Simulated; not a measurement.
CaF₂: elastic constants from stress and strain

```yaml
crystal:
  lattice:
    - [0.00000, 2.73125, 2.73125]
    - [2.73125, 0.00000, 2.73125]
    - [2.73125, 2.73125, 0.00000]
  atoms:
    - { symbol: Ca, position: [0.00000, 0.00000, 0.00000] }
    - { symbol: F, position: [0.25000, 0.25000, 0.25000] }
    - { symbol: F, position: [0.75000, 0.75000, 0.75000] }
```

Atom numbers follow the list: Ca1, F2, F3.

Conventional cell: a = 5.463 Å, b = 5.463 Å, c = 5.463 Å, α = 90.00°, β = 90.00°, γ = 90.00°. Ca (atom 1) has 8 F at 2.37 Å as nearest neighbours. Around F (atom 2) lie 4 Ca at 2.37 Å.

The cell is COD entry 5000222, as deposited and not checked against the literature; nothing was relaxed.

These are results of DFT, PBE, all-electron LAPW, scalar-relativistic, not measurements.

The runs use a Γ-centred 8×8×8 k mesh, Fermi–Dirac smearing of 0.02 eV, basis error target 1 meV/atom, no spin polarisation.

The unstrained cell is at 2.15 GPa. Large strains and very small stresses are left out. Each strain is applied once, with fractional coordinates held (clamped ions), and σ below is the change of stress, positive in tension. One finite strain gives stress–strain coefficients at this pressure with an error of the order of the strain times third-order constants, a few per cent for each per cent of strain.

(1) With equal xy, yz and zx engineering shear strains of -1 %, the run gives σxy = -0.40 GPa and γxy = 2εxy = -0.0100. Which stiffness follows?

(2) Estimate the stiffness probed by this change, and the stress that it gives: equal xy, yz and zx engineering shear strains of +1 %.

(3) The two estimates of C44 (clamped ions) differ. Why, and which value is best?

## Answers

(1) C44 (clamped ions) = σxy/γxy = 40 GPa.

(2) σxy = 0.36 GPa and γxy = 2εxy = 0.0100, so C44 (clamped ions) = σxy/γxy = 36 GPa.

(3) Finite strains add third-order terms, which change sign with the strain; interpolating the two linearly to zero strain gives 38 GPa, the better value.

Time and hardware: 3 timed runs behind this (inputs of 3 atoms) took 8.9 to 16 s of wall time each, on one thread of Arm Neoverse V2 or Intel Xeon 6975P-C (Granite Rapids). Launch command: `dft run input.yaml --threads 1 --pin off --max-ram 4096MiB --backend cpu --events-out ev --progress --plain --runs-dir out`. The hosts were shared with other jobs. The program was a development build.
